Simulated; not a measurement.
The system is NbRh.

```
Rh Nb
1.0
     2.84200    0.00000    0.00000
     0.00000    2.84200    0.00000
     0.00000    0.00000    3.80900
Rh Nb
1 1
Direct
  0.50000 0.50000 0.50000
  0.00000 0.00000 0.00000
```

Base run:

| Property | Result |
| --- | --- |
| Program | unnamed code |
| Functional | PBEsol |
| Potentials or basis | all-electron LAPW, scalar-relativistic |
| Cutoff | 247 eV |
| Density cutoff | 988 eV |
| Basis error allowed | 0.001 eV/atom |
| k mesh | 9 × 9 × 7 |
| Occupations | fermi-dirac, width 0.05 eV |
| Spin | no spin polarisation |

Its results: pressure -1.0 GPa.

Question: After a change of settings the same cell gave: pressure -0.5 GPa. Which change was it?
A. potentials or basis from all-electron LAPW, scalar-relativistic to all-electron LAPW, non-relativistic
B. k mesh from 9 × 9 × 7 to 7 × 7 × 5
C. functional from PBEsol to LDA
D. functional from PBEsol to r2SCAN

Answer: B.

Caveats: the k mesh is thin for a metal, which can move the energy by tens of meV per atom (some runs).

Not every run made on this cell is shown here.

Wall-clock times with 2 atoms in the input: PBEsol band structure (5 runs), 12 to 43 s each; r2SCAN band structure, 24 s; LDA band structure, 41 s. They ran on one thread of various Arm Neoverse and Intel Xeon processors. The times give a sense of scale, and aren't a controlled comparison. The hosts were shared, and the program was a development build.
